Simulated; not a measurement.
# Zn3P2S8: the cost of one run

Program: an electronic-structure code. Level of theory: DFT, PBE, plane-wave PAW, default files, scalar-relativistic, as far as a step names no other. These are calculated values, not measurements.

1 further run of the same task is left out (it didn't finish).

## 1. Starting point

It takes space group P-4n2 (No. 118, tetragonal). Conventional cell: a = 7.906 Å, b = 7.906 Å, c = 9.202 Å, α = 90.00°, β = 90.00°, γ = 90.00°. Around Zn (site symmetry 2) lie 4 S at 2.33 to 2.44 Å. Zn (site symmetry -4) is surrounded by 4 S at 2.37 Å. P (site symmetry 2) has 4 S at 2.02 to 2.11 Å as nearest neighbours. Around S (site symmetry 1) lie 1 P at 2.11 Å and 2 Zn at 2.37 to 2.44 Å. Around S (site symmetry 1) lie 1 P at 2.02 Å and 1 Zn at 2.33 Å.

Structure file:

```cif
data_structure
_symmetry_space_group_name_H-M 'P 1'
_symmetry_Int_Tables_number 1
_cell_length_a 7.9056
_cell_length_b 7.9056
_cell_length_c 9.2019
_cell_angle_alpha 90.000
_cell_angle_beta 90.000
_cell_angle_gamma 90.000
_cell_volume 575.11
loop_
_atom_site_label
_atom_site_type_symbol
_atom_site_fract_x
_atom_site_fract_y
_atom_site_fract_z
_atom_site_occupancy
Zn1 Zn 0.50000 0.00000 0.48188 1
Zn2 Zn 0.00000 0.50000 0.51812 1
Zn3 Zn 0.50000 0.00000 0.01812 1
Zn4 Zn 0.00000 0.50000 0.98188 1
Zn5 Zn 0.50000 0.50000 0.00000 1
Zn6 Zn 0.00000 0.00000 0.50000 1
P1 P 0.74343 0.24343 0.25000 1
P2 P 0.24343 0.25657 0.75000 1
P3 P 0.75657 0.74343 0.75000 1
P4 P 0.25657 0.75657 0.25000 1
S1 S 0.24775 0.52312 0.13838 1
S2 S 0.52312 0.75225 0.86162 1
S3 S 0.97688 0.25225 0.36162 1
S4 S 0.02312 0.74775 0.36162 1
S5 S 0.74775 0.97688 0.63838 1
S6 S 0.25225 0.02312 0.63838 1
S7 S 0.76431 0.03347 0.12542 1
S8 S 0.03347 0.23569 0.87458 1
S9 S 0.96653 0.76431 0.87458 1
S10 S 0.23569 0.96653 0.12542 1
S11 S 0.53347 0.26431 0.37458 1
S12 S 0.46653 0.73569 0.37458 1
S13 S 0.73569 0.53347 0.62542 1
S14 S 0.26431 0.46653 0.62542 1
S15 S 0.75225 0.47688 0.13838 1
S16 S 0.47688 0.24775 0.86162 1
```

## 2. Gradients at the starting positions

input.yaml

```yaml
crystal:
  lattice:
    - [7.905616, 0.0, 0.0]
    - [0.0, 7.905616, 0.0]
    - [0.0, 0.0, 9.201905]
  atoms:
    - { symbol: Zn, position: [0.5, 0.0, 0.481876] }
    - { symbol: Zn, position: [0.0, 0.5, 0.518124] }
    - { symbol: Zn, position: [0.5, 0.0, 0.018124] }
    - { symbol: Zn, position: [0.0, 0.5, 0.981876] }
    - { symbol: Zn, position: [0.5, 0.5, 0.0] }
    - { symbol: Zn, position: [0.0, 0.0, 0.5] }
    - { symbol: P, position: [0.743432, 0.243432, 0.25] }
    - { symbol: P, position: [0.243432, 0.256568, 0.75] }
    - { symbol: P, position: [0.756568, 0.743432, 0.75] }
    - { symbol: P, position: [0.256568, 0.756568, 0.25] }
    - { symbol: S, position: [0.247754, 0.523117, 0.138382] }
    - { symbol: S, position: [0.523117, 0.752246, 0.861618] }
    - { symbol: S, position: [0.976883, 0.252246, 0.361618] }
    - { symbol: S, position: [0.023117, 0.747754, 0.361618] }
    - { symbol: S, position: [0.747754, 0.976883, 0.638382] }
    - { symbol: S, position: [0.252246, 0.023117, 0.638382] }
    - { symbol: S, position: [0.764305, 0.033468, 0.125419] }
    - { symbol: S, position: [0.033468, 0.235695, 0.874581] }
    - { symbol: S, position: [0.966532, 0.764305, 0.874581] }
    - { symbol: S, position: [0.235695, 0.966532, 0.125419] }
    - { symbol: S, position: [0.533468, 0.264305, 0.374581] }
    - { symbol: S, position: [0.466532, 0.735695, 0.374581] }
    - { symbol: S, position: [0.735695, 0.533468, 0.625419] }
    - { symbol: S, position: [0.264305, 0.466532, 0.625419] }
    - { symbol: S, position: [0.752246, 0.476883, 0.138382] }
    - { symbol: S, position: [0.476883, 0.247754, 0.861618] }
kpoints:
  mp_grid: { grid: [4, 4, 3] }
scf:
  occupations: { method: fermi_dirac, width: 0.02 }
hamiltonian:
  xc: pbe
  pseudopotentials: { kind: paw }
output:
  forces: true
  stress: true
  populations: true
  efg:
    quadrupole_moments_barn: { Zn: 0.122, S: -0.0694 }
    contact_densities: true
```

Launch:

```bash
$ dft run input.yaml --threads 1 --pin off --max-ram 2560MiB --backend cpu --events-out ev --progress --plain --runs-dir out
```

**Question.** How long does this run take on 1 thread of Arm Neoverse V2, shared host, and how much memory does it need?

About 2.3 min, with a peak of 1.1 GiB.
